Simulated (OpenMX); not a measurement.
# AlFe (Pm-3m) in OpenMX: further runs

One crystal, AlFe, is run at these levels: PBE; tasks: single point.

All numbers are computed with OpenMX 3.8.5; they aren't measurements. Logs are shortened: lines on timing, memory, paths and dates and some standing lists are left out, and cuts for length are marked.

### Step 1. The undisturbed crystal

It takes space group Pm-3m (No. 221, cubic). The conventional cell has a = 2.910 Å, b = 2.910 Å, c = 2.910 Å, α = 90.00°, β = 90.00°, γ = 90.00°. Around Fe (site symmetry m-3m) lie 8 Al at 2.52 Å. Al (site symmetry m-3m) is surrounded by 8 Fe at 2.52 Å.

### Step 2. Single point, PBE, collinear spin, ferromagnetic start (atom 2 moved by [0.03, 0.0, 0.0] A)

AlFe.dat reads:

```
System.CurrrentDirectory             ./
System.Name                          AlFe
DATA.PATH                            ./DFT_DATA13
level.of.stdout                      1
level.of.fileout                     0
Species.Number                       2
<Definition.of.Atomic.Species
  Fe  Fe6.0H-s2p2d1          Fe_PBE13H
  Al  Al7.0-s2p1d1           Al_PBE13
Definition.of.Atomic.Species>

Atoms.Number                         2
Atoms.SpeciesAndCoordinates.Unit     FRAC
<Atoms.SpeciesAndCoordinates
    1  Fe    0.5000000000    0.5000000000    0.5000000000   9.500  6.500
    2  Al    0.0103092784    0.0000000000    0.0000000000   1.500  1.500
Atoms.SpeciesAndCoordinates>

Atoms.UnitVectors.Unit               Ang
<Atoms.UnitVectors
     2.9100000000    0.0000000000    0.0000000000
     0.0000000000    2.9100000000    0.0000000000
     0.0000000000    0.0000000000    2.9100000000
Atoms.UnitVectors>

scf.XcType                           GGA-PBE
scf.SpinPolarization                 on
scf.ElectronicTemperature            580.226
scf.energycutoff                     700.0
scf.maxIter                          160
scf.EigenvalueSolver                 band
scf.Kgrid                            7 7 7
scf.Mixing.Type                      rmm-diisk
scf.Init.Mixing.Weight               0.01
scf.Min.Mixing.Weight                0.001
scf.Max.Mixing.Weight                0.2
scf.Mixing.History                   40
scf.Mixing.StartPulay                15
scf.criterion                        1.0e-8
MD.Type                              nomd
scf.fixed.grid                       0.000000000000 0.000000000000 0.000000000000
```

Potentials or basis: OpenMX 2013 PBE set, Fe6.0H-s2p2d1, Al7.0-s2p1d1, grid cutoff 700 Ry.

On the command line:

```bash
> openmx AlFe.dat -nt 1 > AlFe.std
```

AlFe.out:

```text
Required cutoff energy (Ryd) for 3D-grids = 700.0000
      Used cutoff energy (Ryd) for 3D-grids = 660.9082, 660.9082, 660.9082
  Num. of grids of a-, b-, and c-axes = 45, 45, 45

  Num.Grid1.    45
  Num.Grid2.    45
  Num.Grid3.    45

  Cell_Volume =    166.293576665270 (Bohr^3)
  GridVol     =      0.001824895217 (Bohr^3)
  Cell vectors (bohr) of the grid cell (gtv)
    gtv_a =  0.122202280595,  0.000000000000,  0.000000000000
    gtv_b =  0.000000000000,  0.122202280595,  0.000000000000
    gtv_c =  0.000000000000,  0.000000000000,  0.122202280595
    |gtv_a| =  0.122202280595
    |gtv_b| =  0.122202280595
    |gtv_c| =  0.122202280595

***********************************************************

***********************************************************
                  SCF history at MD= 1
***********************************************************

   SCF=   1  NormRD=  1.000000000000  Uele= -22.614407585548
   SCF=   2  NormRD=  4.964042275515  Uele= -22.641303572440
   SCF=   3  NormRD=  4.957402543084  Uele= -22.643705231929
   SCF=   4  NormRD=  4.102316000024  Uele= -23.127137378528
   SCF=   5  NormRD=  3.381168164567  Uele= -23.099479349970
   SCF=   6  NormRD=  2.780231675987  Uele= -23.101898120249
   SCF=   7  NormRD=  2.309026625707  Uele= -23.103445332164
   SCF=   8  NormRD=  1.971825517589  Uele= -23.104396645408
   SCF=   9  NormRD=  1.763264288996  Uele= -23.104826739125
   SCF=  10  NormRD=  1.660388663384  Uele= -23.104844108307
   SCF=  11  NormRD=  1.632991730461  Uele= -23.104554870943
   SCF=  12  NormRD=  1.655041486453  Uele= -23.104097727236
   SCF=  13  NormRD=  1.679586085155  Uele= -23.103880490215
   SCF=  14  NormRD=  1.694625071164  Uele= -23.103784755730
   SCF=  15  NormRD=  1.185630027172  Uele= -23.103741845644
   SCF=  16  NormRD=  1.315598494866  Uele= -23.103087673907
   SCF=  17  NormRD=  1.874149117225  Uele= -23.089149915825
   SCF=  18  NormRD=  0.493821961792  Uele= -22.994940234751
   SCF=  19  NormRD=  0.238820324749  Uele= -23.106045425024
   SCF=  20  NormRD=  0.149668992210  Uele= -23.104613236423
   SCF=  21  NormRD=  0.141960718557  Uele= -23.095251655413
   SCF=  22  NormRD=  0.132864108960  Uele= -23.088154755978
   SCF=  23  NormRD=  0.115516276888  Uele= -23.089415784596
   SCF=  24  NormRD=  0.110302495723  Uele= -23.088626657089
   SCF=  25  NormRD=  0.105227153418  Uele= -23.087965037955
   SCF=  26  NormRD=  0.096652471530  Uele= -23.087530522344
   SCF=  27  NormRD=  0.091191040530  Uele= -23.087314214963
   SCF=  28  NormRD=  0.080039027004  Uele= -23.086985951439
   SCF=  29  NormRD=  0.061509857595  Uele= -23.086361933741
   SCF=  30  NormRD=  0.065520689631  Uele= -23.086478773928
   SCF=  31  NormRD=  0.058165071638  Uele= -23.086304091846
   SCF=  32  NormRD=  0.043011412434  Uele= -23.085935089017
   SCF=  33  NormRD=  0.014910622109  Uele= -23.085295488569
   SCF=  34  NormRD=  0.009278476072  Uele= -23.085129465374
   SCF=  35  NormRD=  0.009348801272  Uele= -23.085128872482
   SCF=  36  NormRD=  0.010378544782  Uele= -23.085150578936
   SCF=  37  NormRD=  0.010268482993  Uele= -23.085134243741
   SCF=  38  NormRD=  0.010612301253  Uele= -23.085111179827
   SCF=  39  NormRD=  0.009321726914  Uele= -23.085113894135
   SCF=  40  NormRD=  0.007295852919  Uele= -23.085128415080
   SCF=  41  NormRD=  0.002175136262  Uele= -23.085190109870
   SCF=  42  NormRD=  0.003966491923  Uele= -23.085173484331
   SCF=  43  NormRD=  0.004160198051  Uele= -23.085171263352
   SCF=  44  NormRD=  0.000447631221  Uele= -23.085216437604
   SCF=  45  NormRD=  0.000813897678  Uele= -23.085221323324
   SCF=  46  NormRD=  0.000067741959  Uele= -23.085215493308
   SCF=  47  NormRD=  0.000009815805  Uele= -23.085214844711
   SCF=  48  NormRD=  0.000001508324  Uele= -23.085214697862
   SCF=  49  NormRD=  0.000008531781  Uele= -23.085214551314
   SCF=  50  NormRD=  0.000009387381  Uele= -23.085214459827
   SCF=  51  NormRD=  0.000022437634  Uele= -23.085214657647
   SCF=  52  NormRD=  0.000000111554  Uele= -23.085214523650
   SCF=  53  NormRD=  0.000000297639  Uele= -23.085214524634

***********************************************************
        Total energy (Hartree) at MD = 1
***********************************************************

  Uele.        -23.085214524634

  Ukin.         69.196129189863
  UH0.        -959.777538027976
  UH1.           0.007367847163
  Una.         -55.140840079761
  Unl.         -17.885588590808
  Uxc0.         -8.214323365895
  Uxc1.         -7.528290852776
  Ucore.       852.473987371762
  Uhub.          0.000000000000
  Ucs.           0.000000000000
  Uzs.           0.000000000000
  Uzo.           0.000000000000
  Uef.           0.000000000000
  UvdW           0.000000000000
  Utot.       -126.869096508427

  Note:

  Utot = Ukin+UH0+UH1+Una+Unl+Uxc0+Uxc1+Ucore+Uhub+Ucs+Uzs+Uzo+Uef+UvdW

  Uene:   band energy
  Ukin:   kinetic energy
  UH0:    electric part of screened Coulomb energy
  UH1:    difference electron-electron Coulomb energy
  Una:    neutral atom potential energy
  Unl:    non-local potential energy
  Uxc0:   exchange-correlation energy for alpha spin
  Uxc1:   exchange-correlation energy for beta spin
  Ucore:  core-core Coulomb energy
  Uhub:   LDA+U energy
  Ucs:    constraint energy for spin orientation
  Uzs:    Zeeman term for spin magnetic moment
  Uzo:    Zeeman term for orbital magnetic moment
  Uef:    electric energy by electric field
  UvdW:   semi-empirical vdW energy

  (see also PRB 72, 045121(2005) for the energy contributions)

  Chemical potential (Hartree)      -0.218698958578

***********************************************************
           Eigenvalues (Hartree) of SCF KS-eq.
***********************************************************

   Chemical Potential (Hatree) =  -0.21869895857837
   Number of States            =  19.00000000000000
   Eigenvalues
              Up-spin           Down-spin

   kloop=0
   k1=  -0.42857 k2=  -0.42857 k3=  -0.42857

    1   -3.40266115818131  -3.36895811403857
    2   -2.16129425432265  -2.12832818420386
    3   -2.16117808115373  -2.12823124694901
    4   -2.16117380099898  -2.12820536778387
    5   -0.36448701563537  -0.35214484740400
    6   -0.34867541397274  -0.33282039961211
    7   -0.34866237878943  -0.33279276807797
    8   -0.21793949063139  -0.19676049093367
    9   -0.21792960585990  -0.19672821431541
   10   -0.17767996550349  -0.16797715985062
   11   -0.11645983368548  -0.10830275470637
   12   -0.11640580847089  -0.10826630310566
   13   -0.06200495923698  -0.06132929565655
   14    0.01026499336062   0.02315310606815
   15    0.01041051731924   0.02327461409636
   16    0.05137657294152   0.05893670855011
   [... 7 higher levels ...]

   kloop=1
   k1=  -0.42857 k2=  -0.42857 k3=  -0.28571

    1   -3.40315636276466  -3.36945390831819
    2   -2.16079060007379  -2.12781979069183
    3   -2.16068430396936  -2.12772637538302
    4   -2.15960200102352  -2.12663050218314
    5   -0.38526898802319  -0.37687885798975
    6   -0.34008806068559  -0.32549089467416
    7   -0.33843042225253  -0.32493223176062
    8   -0.26050225249794  -0.24307429009520
    9   -0.22319090002203  -0.20243370153168
   10   -0.21380134603493  -0.19649725494047
   11   -0.16552189412547  -0.14948587646572
   12   -0.09332895315259  -0.08067854605906
   13   -0.04501543170270  -0.03560644280982
   14    0.03733706905001   0.04415107969370
   15    0.10452632398769   0.11222938531760
   16    0.13115521147163   0.13424016985629
   [... 7 higher levels ...]

   [... 169 further k-points ...]

   kloop=171
   k1=   0.00000 k2=  -0.00000 k3=   0.00000

    1   -3.40318088722183  -3.36949348707861
    2   -2.15610327655798  -2.12304478486441
    3   -2.15603226673274  -2.12302870069773
    4   -2.15603225130062  -2.12302868679849
    5   -0.60289676439521  -0.60320574208984
    6   -0.31285112805575  -0.29619779195981
    7   -0.31280231103598  -0.29616908249067
    8   -0.23709142207625  -0.20371186465381
    9   -0.23709139072384  -0.20362273855798
   10   -0.23706790235336  -0.20362271133613
   11    0.00099894319119   0.00174199390983
   12    0.00099894678962   0.00174199545749
   13    0.00104188354756   0.00178360964093
   14    0.11789739886993   0.11944516505329
   15    0.11794062382634   0.11947926864855
   16    0.57262635181177   0.57229390087721
   [... 7 higher levels ...]

***********************************************************
                   Mulliken populations
***********************************************************

  Total spin moment (muB)   0.754633831

                    Up spin      Down spin     Sum           Diff
      1   Fe      8.473526640  7.587146066  16.060672706   0.886380574
      2   Al      1.403790275  1.535537019   2.939327294  -0.131746744

 Sum of MulP: up   =     9.87732 down          =     9.12268
              total=    19.00000 ideal(neutral)=    19.00000

  Decomposed Mulliken populations

    1   Fe          Up spin      Down spin     Sum           Diff
            multiple
  s           0    0.999222038  1.000069554   1.999291592  -0.000847516
   sum over m      0.999222038  1.000069554   1.999291592  -0.000847516
  s           1    0.298197524  0.280089230   0.578286755   0.018108294
   sum over m      0.298197524  0.280089230   0.578286755   0.018108294
   sum over m+mul  1.297419562  1.280158784   2.577578346   0.017260778
  px          0    0.999432618  1.000147272   1.999579889  -0.000714654
  py          0    0.999433259  1.000147829   1.999581088  -0.000714570
  pz          0    0.999433258  1.000147828   1.999581086  -0.000714570
   sum over m      2.998299134  3.000442929   5.998742063  -0.002143794
  px          1    0.107079677  0.098673761   0.205753438   0.008405917
  py          1    0.107035664  0.098646510   0.205682174   0.008389153
  pz          1    0.107035546  0.098646382   0.205681928   0.008389163
   sum over m      0.321150887  0.295966653   0.617117540   0.025184233
   sum over m+mul  3.319450021  3.296409582   6.615859603   0.023040439
  d3z^2-r^2   0    0.639804820  0.559745175   1.199549995   0.080059645
  dx^2-y^2    0    0.639888296  0.559915653   1.199803949   0.079972642
  dxy         0    0.859034440  0.629841742   1.488876182   0.229192699
  dxz         0    0.859034494  0.629841028   1.488875522   0.229193467
  dyz         0    0.858895006  0.631234102   1.490129108   0.227660904
   sum over m      3.856657057  3.010577699   6.867234756   0.846079358
   sum over m+mul  3.856657057  3.010577699   6.867234756   0.846079358

    2   Al          Up spin      Down spin     Sum           Diff
            multiple
  s           0    0.367572716  0.392217186   0.759789903  -0.024644470
   sum over m      0.367572716  0.392217186   0.759789903  -0.024644470
  s           1    0.006939748  0.009039446   0.015979194  -0.002099698
   sum over m      0.006939748  0.009039446   0.015979194  -0.002099698
   sum over m+mul  0.374512464  0.401256633   0.775769097  -0.026744168
  px          0    0.268157912  0.298341244   0.566499156  -0.030183332
  py          0    0.268159031  0.298342290   0.566501322  -0.030183259
  pz          0    0.268158879  0.298342115   0.566500994  -0.030183237
   sum over m      0.804475822  0.895025649   1.699501472  -0.090549827
   sum over m+mul  0.804475822  0.895025649   1.699501472  -0.090549827
  d3z^2-r^2   0    0.050311332  0.059260828   0.109572160  -0.008949496
  dx^2-y^2    0    0.050286703  0.059229521   0.109516225  -0.008942818
  dxy         0    0.041406275  0.040274152   0.081680427   0.001132122
  dxz         0    0.041406270  0.040274165   0.081680435   0.001132105
  dyz         0    0.041391409  0.040216071   0.081607480   0.001175338
   sum over m      0.224801989  0.239254737   0.464056726  -0.014452748
   sum over m+mul  0.224801989  0.239254737   0.464056726  -0.014452748

***********************************************************
       xyz-coordinates (Ang) and forces (Hartree/Bohr)
***********************************************************

<coordinates.forces
  2
    1    Fe     1.45500   1.45500   1.45500   0.003565077125  0.000000000557 -0.000000000499
    2    Al     0.03000   0.00000   0.00000  -0.003565255815 -0.000000000555  0.000000000499
coordinates.forces>

***********************************************************
       Fractional coordinates of the final structure
***********************************************************

     1     Fe     0.50000000000000   0.50000000000000   0.50000000000000
     2     Al     0.01030927840000   0.00000000000000   0.00000000000000
```

Wall time 4.9 min (1 thread of Intel Xeon Platinum 8488C (Sapphire Rapids), shared host); peak memory 1.2 GiB.

What came out:

| Quantity | Value |
| --- | --- |
| Free energy | -3452.3049 eV |
| Largest force | 0.183 eV/Å |
| Band gap on the k mesh | none (metal or under the smearing width) |
| Net moment | 0.75 μB per cell |
| Site moments | Fe +0.89; Al -0.13 μB |
| Mulliken charges | Fe -0.06; Al +0.06 e |

Forces on the atoms (eV/Å):
```
Fe   0.183  0.000  0.000
Al  -0.183  0.000  0.000
```

Caveat: Mulliken charges move with the basis; the basis of atomic orbitals isn't converged, which shifts pressures, moduli and gaps.

### Step 3. Single point, PBE, collinear spin, ferromagnetic start (atom 2 moved by [-0.03, 0.0, 0.0] A)

AlFe.dat: that of step 2 with these lines changed.

```diff
@@ -15,3 +15,3 @@
     1  Fe    0.5000000000    0.5000000000    0.5000000000   9.500  6.500
-    2  Al    0.0103092784    0.0000000000    0.0000000000   1.500  1.500
+    2  Al   -0.0103092784    0.0000000000    0.0000000000   1.500  1.500
 Atoms.SpeciesAndCoordinates>
```

Potentials or basis: OpenMX 2013 PBE set, Fe6.0H-s2p2d1, Al7.0-s2p1d1, grid cutoff 700 Ry.

On the command line:

```bash
> openmx AlFe.dat -nt 1 > AlFe.std
```

It took 5.3 min on 1 thread of Intel Xeon Platinum 8488C (Sapphire Rapids), shared host; peak memory 1.2 GiB.

It converged, with:

| Item | Value |
| --- | --- |
| Free energy | -3452.3049 eV |
| Largest force | 0.183 eV/Å |
| Band gap on the k mesh | none (metal or under the smearing width) |
| Net moment | 0.75 μB per cell |
| Site moments | Fe +0.89; Al -0.13 μB |
| Mulliken charges | Fe -0.06; Al +0.06 e |

Forces in eV/Å, atoms in the order of the input:
```
Fe  -0.183  0.000  0.000
Al   0.183  0.000  0.000
```

Levels at points of the mesh, in eV from the Fermi level:
Spin up:
```
           k point  band 8  band 9  band 10  band 11  band 12  band 13
(0.00, 0.00, 0.00)   -0.50   -0.50    -0.50     5.98     5.98     5.98
```
Spin down:
| k point | band 7 | band 8 | band 9 | band 10 | band 11 | band 12 |
| --- | --- | --- | --- | --- | --- | --- |
| (0.00, 0.00, 0.00) | -2.11 | 0.41 | 0.41 | 0.41 | 6.00 | 6.00 |

Caveat: Mulliken charges move with the basis; the basis of atomic orbitals isn't converged, which shifts pressures, moduli and gaps.
